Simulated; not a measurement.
Ni: a scan of SCF settings

Ni is taken as an experimental structure (space group Fm-3m), 1 atom in the cell. The computed pressure is over 10 GPa in size, so the cell is far from the computed equilibrium volume. Source: COD entry 2102299; the sample's temperature and pressure aren't taken into account, and it need not be the stable phase.

```
CELL_PARAMETERS angstrom
0.00000 1.77045 1.77045
1.77045 0.00000 1.77045
1.77045 1.77045 0.00000
ATOMIC_POSITIONS crystal
Ni 0.00000 0.00000 0.00000
```

Site labels below count the atoms in this order, from 1.

Theory: DFT, r2SCAN, PAW, plane waves, scalar-relativistic.

* Plane-wave cutoff: 500 eV
* k-point mesh: 14×14×14 (Γ-centred)
* Occupations: Fermi–Dirac smearing, 0.1 eV
* Valence electrons: 18
* Spin: collinear, starting moments Ni1 2.00 μB

Site moments are integrals over atomic spheres and don't add up to the total.

The starting density is a sum of atomic densities. β is the mixing step of the charge; the magnetisation has a step of its own, which the program sets unless it is named.

r2SCAN tends to overstate moments and magnetic energies in itinerant metals. With one magnetic atom in the cell its copies can only be parallel; orders in a larger cell may lie lower. Only one magnetic start was run, with no search, so the state need not be the lowest.

The run was started with:
```sh
dft run input.yaml --threads 2 --pin off --max-ram 5120MiB --backend cpu --events-out ev --progress --plain --runs-dir out
```

Machine: 2 threads of Arm Neoverse V1 (shared host).

Each row changes the named settings. The search for lower states is off throughout, and rows that name a mixer don't switch to direct minimisation unless they say so. “A, then B” is a new run with the settings A changed by B. Counts include iterations that the program adds to test a close or to solve more bands, and some failed runs stop two short of their limit.

```tsv
settings	iteration limit	outcome	wall time (s)	result against the default run
default SCF settings	default	converged in 15 iterations	4.7	reference
cutoff 180 eV	100	converged in 25 iterations	3.1	free energy shifted by +30011 meV/atom, so these numbers say nothing of the material, pressure -134.9 GPa against -10.0, moments Ni1 0.00 μB against Ni1 0.83
cutoff 30 eV	100	input refused	0.13	inconsistent input (basis.ecutwfc, kpoints): the smallest per-k basis holds n_pw = 1 plane waves (k-point 0, counted from 0 among those solved) but the deck needs at least 10 band(s) per channel, [...]
Anderson, β 1.0, backtracking line search	100	converged in 14 iterations	5.2	the same free energy
Gaussian smearing, width 0.15 eV	100	converged in 12 iterations	3.9	free energy shifted by +14.0 meV/atom, zero-width estimate shifted by +0.6 meV/atom, pressure -10.1 GPa against -10.0
Fermi–Dirac width 0.0005 eV, no switch to direct minimisation	100	converged in 15 iterations	5.2	free energy shifted by +21.7 meV/atom, zero-width estimate shifted by +0.8 meV/atom, pressure -10.2 GPa against -10.0
Broyden, β 1.0, history 8, no preconditioner	100	converged in 14 iterations	5.1	the same free energy
Anderson, β 0.02, history 12, no preconditioner	100	converged in 24 iterations	6.8	the same free energy
0 bands beyond the filled ones	100	input refused	0.12	inconsistent input (scf.n_extra_bands): n_bands = 9 cannot host the net starting moment ∣Σ_I m_I∣ = 2.0000 μB: [...]
0 bands beyond the filled ones, then 12 bands beyond the filled ones	100	converged in 15 iterations	5.7	the same free energy
linear mixing, β 0.3, no preconditioner	100	converged in 37 iterations	9.4	the same free energy
Fermi–Dirac width 0.001 eV, no switch to direct minimisation	100	converged in 14 iterations	4.5	free energy shifted by +21.7 meV/atom, zero-width estimate shifted by +0.8 meV/atom, pressure -10.2 GPa against -10.0
```

With the default settings (Broyden mixing, preconditioner none) the run converges, spin-polarised, site moments Ni1 0.83 μB, total 0.76 μB per cell, no gap on the k-mesh. At the default threshold and band count the same state takes 14 iterations at best (“Anderson, β 1.0, backtracking line search”) and 37 at worst (“linear mixing, β 0.3, no preconditioner”). 2 of 12 runs gave no result.
